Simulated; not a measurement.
**CrAgO2**

**The experiment.** The Crystallography Open Database holds a cell as deposited of trigonal CrAgO2 (space group R-3m), temperature not stated (1975): a, c = 2.985, 18.510 Å, 11.90 Å³/atom.

The computed numbers are results of r²SCAN, scalar-relativistic (collinear spin) in a plane-wave PAW code at 500 eV, Γ-centred 14×14×14 mesh, 0.05 eV Gaussian smearing; PAW files: the program's generated set soft_2.

```
Cr Ag O
1.0
     1.49477    0.86300    6.18412
    -1.49477    0.86300    6.18412
     0.00000   -1.72601    6.18412
Cr Ag O
1 1 2
Direct
  0.50000 0.50000 0.50000
  0.00000 0.00000 0.00000
  0.11322 0.11322 0.11322
  0.88678 0.88678 0.88678
```

The chain of runs began from a cell as deposited in COD, expanded in volume.

Magnetic state: ferromagnetic, site spin moments Cr 2.44 μB.

The cell above was scaled in volume, and shape and atoms were relaxed at each volume within its symmetry. Energies are counted from the cell above.

The cell is relaxed to zero pressure at this level.

| V (Å³/atom) | ΔE (meV/atom) | P from the stress (GPa) |
| --- | --- | --- |
| 11.488 | 10.56 | 7.24 |
| 11.727 | 2.61 | 3.47 |
| 11.966 | 0.00 | 0.09 |
| 12.206 | 2.18 | -2.96 |
| 12.445 | 8.66 | -5.68 |
| 12.804 | 25.51 | -9.26 |

Question: Do the energies and the pressures agree? Compare −ΔE/ΔV between neighbouring points (1 meV/Å³ = 0.1602 GPa) with the mean of their pressures.

Answer: 
```csv
interval (Å³/atom),−ΔE/ΔV (GPa),mean P (GPa)
11.49 to 11.73,5.3,5.4
11.73 to 11.97,1.7,1.8
11.97 to 12.21,-1.5,-1.4
12.21 to 12.44,-4.3,-4.3
12.44 to 12.80,-7.5,-7.5
```
They differ by 0.05 GPa at most.

Question: What do the two routes give for V0, B0 and B0′?

Answer: A third-order Birch–Murnaghan fit of the energies: V0 = 11.97 Å³/atom, B0 = 160 GPa, B0′ = 4.4. A polynomial of P in ln V, with B = −dP/d ln V at P = 0: V0 = 11.97 Å³/atom, B0 = 160 GPa, B0′ = 4.4.

B0·V0 = 159.8 GPa × 11.97 Å³ = 11.94 eV/atom sets the scale: near the minimum ΔE ≈ ½ B0 V0 x², with x = V/V0 − 1, and a pressure of 1.6 GPa squeezes the volume by about 1 %. At the ends of the curve: x = −4.1 % predicts 9.8 meV/atom and the run gives 10.6; x = +6.9 % predicts 28.8 meV/atom and the run gives 25.5. Compression costs more and expansion less than the parabola says, since the crystal stiffens as it shrinks; B0′ measures that.

**Comparison.** The computed cell (2.990, 18.552 Å, 11.97 Å³/atom) differs from the database's by +0.5 % in volume, about +0.2 % in length. Agreement this close is partly luck: the calculation is for a static lattice, the crystal has zero-point motion and thermal expansion, roughly 0.6 to 1.6 % in volume at 300 K (room temperature assumed) by Grüneisen's rule, γ·3k_BT/(B0·V0) with γ of 1 to 2.5.

The run wasn't fully tested for a lower electronic state. Site moments are of spin, integrated over atomic spheres. Only parallel moments were tried, so the real magnetic order may be another.

Timing: 6 of the runs behind this (inputs of 4 atoms) took 69 s to 2.2 min of wall time each (median 97 s), on 4 threads of Intel Xeon Platinum 8375C (Ice Lake). Launch command: `dft run input.yaml --threads 4 --pin off --max-ram 7168MiB --backend cpu --events-out ev --progress --plain --runs-dir out`. The hosts were shared, and the program was a development build.
